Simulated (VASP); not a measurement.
Runs of VASP 6.6.1 on KMnF3. It takes space group Pm-3m (No. 221, cubic). The conventional cell has a = 4.189 Å, b = 4.189 Å, c = 4.189 Å, α = 90.00°, β = 90.00°, γ = 90.00°. Mn (site symmetry m-3m) has 6 F at 2.09 Å as nearest neighbours. K (site symmetry m-3m) is surrounded by 12 F at 2.96 Å. F (site symmetry 4/mmm) has 2 Mn at 2.09 Å as nearest neighbours. 

| task | level | potentials or basis | spin | U | fixed moment (μB) | cell | k mesh | cutoff (eV) | smearing | LDAUTYPE | hund's J | other keys | gap on the mesh (eV) | pressure (GPa) | moment (μB) |
| --- | --- | --- | --- | --- | --- | --- | --- | --- | --- | --- | --- | --- | --- | --- | --- |
| electrostatic potential | PBE+TS+U | VASP PAW PBE potentials, release 64 (Mn, K_pv, F) | collinear, random start | Mn d U = 6.2 eV, J = 0.5 eV | - | as given | 5 × 5 × 5 | 500 | gaussian 0.05 eV | 2 | 0.5 | k = 5 × 5 × 5 | (a) | (b) | 5.00 |
| band structure | revPBE+D3(BJ)+U | VASP PAW PBE potentials, release 64 (Mn_pv, K_sv, F) | collinear, ferromagnetic start | Mn d U = 6 eV, J = 1.0 eV | - | as given | 6 × 6 × 6 | 520 | gaussian 0.05 eV | 2 | 1 | PREC = High | - | - | 5.00 |
| band structure | SCAN+U | VASP PAW PBE potentials, release 64 (Mn_pv, K_sv, F) | collinear, ferromagnetic start | Mn d U = 2 eV, J = 0.5 eV | 4 | as given | 6 × 6 × 6 | 520 | fermi-dirac 0.05 eV | 2 | 0.5 | - | - | -4.6 | 4.00 |
| band structure | revPBE+D4+U | VASP PAW PBE potentials, release 64 (Mn_pv, K_sv, F) | collinear, ferromagnetic start | Mn d U = 4 eV | - | atoms moved at random, drawn with an rms of 0.15 Å | 6 × 6 × 6 | 520 | fermi-dirac 0.02 eV | - | - | - | - | - | 5.00 |
| single point | PBE | VASP PAW PBE potentials, release 64 (Mn, K_pv, F) | collinear, ferromagnetic start | - | - | as given | 6 × 6 × 6 | 500 | gaussian 0.02 eV | - | - | - | 1.30 | 3.1 | 5.00 |

Question: Fill in the values left out.

Answer: (a) 3.44; (b) 0.0.

Caveats: a cell with one magnetic atom can't hold antiferromagnetic order, which such compounds often take; the PAW data sets were made with another functional, which shifts forces and pressure a little (some runs); an odd mesh through Γ misses points on the zone boundary, where band edges often lie (some runs); the total moment is fixed, so each spin has its own Fermi level (some runs); pairwise dispersion overbinds metals, which lowers pressure and volume (some runs).

The runs don't all hold the same shells in valence.

Run times: 5 timed runs behind this (inputs of 5 atoms) took 23 s to 6.8 min of wall time each (median 73 s), on one MPI rank of Intel Xeon 6975P-C (Granite Rapids). Of these: PBE single point, 28 s; revPBE+D3(BJ)+U band structure, 73 s; SCAN+U band structure, 4.8 min; revPBE+D4+U band structure, 6.8 min. Each time covers all that its run computed. The hosts were shared with other jobs.
